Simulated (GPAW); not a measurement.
A run of GPAW 26.7.0:

The input run.py:

```python
import numpy as np
from ase.dft.bandgap import bandgap
from ase.io import read, write
from ase.units import GPa
from gpaw import GPAW, PW
from gpaw.spinorbit import soc_eigenstates

atoms = read('SnS2.cif')

calc = GPAW(mode=PW(600),
            xc='mBEEF',
            kpts={'size': (6, 6, 3), 'gamma': True},
            occupations={'name': 'fermi-dirac', 'width': 0.05},
            nbands=24,
            convergence={'density': 1e-05, 'energy': 1e-05},
            maxiter=150,
            txt='gpaw.txt')
atoms.calc = calc
energy = atoms.get_potential_energy()
forces = atoms.get_forces()
stress = atoms.get_stress()
calc.write('gs.gpw')
write('result.traj', atoms)
print(f'Energy: {energy:.6f} eV')
print('Forces (eV/A):')
print(forces.round(4))
print('Stress (GPa):', (stress / GPa).round(3))
print('Fermi level:', round(calc.get_fermi_level(), 4), 'eV')
print(f'Gap: {bandgap(calc)[0]:.4f} eV, direct: {bandgap(calc, direct=True)[0]:.4f} eV')

path = atoms.cell.bandpath('GMKGALHA,LM,KH', npoints=80, eps=1e-4)
bs_calc = calc.fixed_density(kpts=path, symmetry='off', nbands=38,
                             convergence={'bands': 'CBM+6.0', 'eigenstates': 1e-6}, txt='bands.txt')
bs = bs_calc.band_structure()
bs.write('bs.json')
print(f'Gap on the path: {bandgap(bs_calc)[0]:.4f} eV')

soc = soc_eigenstates(bs_calc, theta=90, phi=45, ignore_xc_potential=True)
np.savetxt('soc_bands.dat', soc.eigenvalues(), fmt='%.4f')
mesh = soc_eigenstates('gs.gpw', theta=90, phi=45, ignore_xc_potential=True)
np.savetxt('soc_mesh.dat', mesh.eigenvalues(), fmt='%.4f')
print('Fermi level with spin-orbit coupling:', round(mesh.fermi_level, 4), 'eV')
```

SnS2.cif

```cif
data_SnS2
_cell_length_a 3.63900000
_cell_length_b 3.63900000
_cell_length_c 5.86800000
_cell_angle_alpha 90.00000000
_cell_angle_beta 90.00000000
_cell_angle_gamma 120.00000000
_space_group_name_H-M_alt 'P1'
_space_group_name_Hall 'P 1'
_space_group_IT_number 1
loop_
_space_group_symop_operation_xyz
'x,y,z'
loop_
_atom_site_label
_atom_site_type_symbol
_atom_site_symmetry_multiplicity
_atom_site_Wyckoff_symbol
_atom_site_fract_x
_atom_site_fract_y
_atom_site_fract_z
_atom_site_occupancy
Sn1 Sn 1 a 0.0000000000 0.0000000000 0.0000000000 1
S1 S 1 a 0.6666666667 0.3333333333 0.7500000000 1
S2 S 1 a 0.3333333333 0.6666666667 0.2500000000 1
```

Potentials or basis: GPAW PAW data sets (gpaw-data 1.2.1), pw.

Run with:

```bash
$ OMP_NUM_THREADS=1 python run.py
```

Hardware: 1 thread of Intel(R) Xeon(R) 6975P-C (Granite Rapids), with other jobs on the host.

How long does it take, and how much memory?

Run time: 2.8 min on 1 thread of Intel(R) Xeon(R) 6975P-C (Granite Rapids), on a shared host, peak memory 0.48 GiB. Counts: scf iterations 20, plane waves 2297, bands 24, k points 17.
